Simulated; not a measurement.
Runs of the program on Sr2CuO3. Symmetry: Immm, No. 71, orthorhombic system. The conventional cell has a = 3.485 Å, b = 3.912 Å, c = 12.688 Å, α = 90.00°, β = 90.00°, γ = 90.00°. Sr (site symmetry mm2) has 7 O at 2.52 to 2.62 Å as nearest neighbours. Around Cu (site symmetry mmm) lie 4 O at 1.95 to 1.96 Å. Around O (site symmetry mmm) lie 2 Cu at 1.96 Å. Around O (site symmetry mm2) lie 1 Cu at 1.95 Å.

```csv
level,U,hubbard projectors,double counting,gap on the mesh (eV),pressure (GPa),largest force (eV/Å)
PBEsol+U,Cu d U = 4 eV,ortho-atomic (the default),fll (the default),none,(a),0.20
PBEsol+U,Cu d U = 1 eV,ortho-atomic (the default),fll (the default),none,-1.9,0.17
PBEsol+U,Cu d U = 8 eV,ortho-atomic (the default),fll (the default),none,(b),0.41
PBEsol+U,Cu d U = 3 eV,ortho-atomic (the default),fll (the default),none,-1.6,0.19
PBEsol,-,-,-,none,-2.1,0.16
PBEsol+U,Cu d U = 2 eV,ortho-atomic (the default),fll (the default),none,-1.8,0.18
PBEsol+U,Cu d U = 6 eV,ortho-atomic (the default),fll (the default),none,-1.1,0.29
PBEsol+U,Cu d U = 5 eV,ortho-atomic (the default),fll (the default),none,-1.3,0.23
```

Alike in all rows: task projected density of states; potentials or basis built-in PAW; no spin polarisation; cell as given; k mesh 10 × 10 × 10; cutoff (eV) 420; smearing fermi-dirac 0.05 eV.

**Question.** Estimate the missing entries.

**Answer.** (a) -1.4; (b) -0.7.

Caveats: an odd number of electrons without spin polarisation forces a metal; a magnetic or distorted state may lie lower; the run has no spin polarisation; the PAW data sets come from PBE, with cores solved anew for the run's functional, which leaves a small shift of forces and pressure; U without spin polarisation on a metal has little footing (some runs); semilocal functionals often make such compounds metallic where correlation or magnetic order opens a gap, which also shifts bond lengths (some runs).

A k mesh can miss the band edges, and the runs leave out spin-orbit coupling on Sr.

A gap of «none» marks a metal or a gap under the smearing width.

Timing: 8 timed runs behind this (inputs of 6 atoms) needed 64 to 75 s of wall time each (median 68 s), on 2 threads of Arm Neoverse V2. Launch command: `dft run input.yaml --threads 2 --pin off --max-ram 5632MiB --backend cpu --events-out ev --progress --plain --runs-dir out`. The hosts were shared with other jobs. The program was a development build.
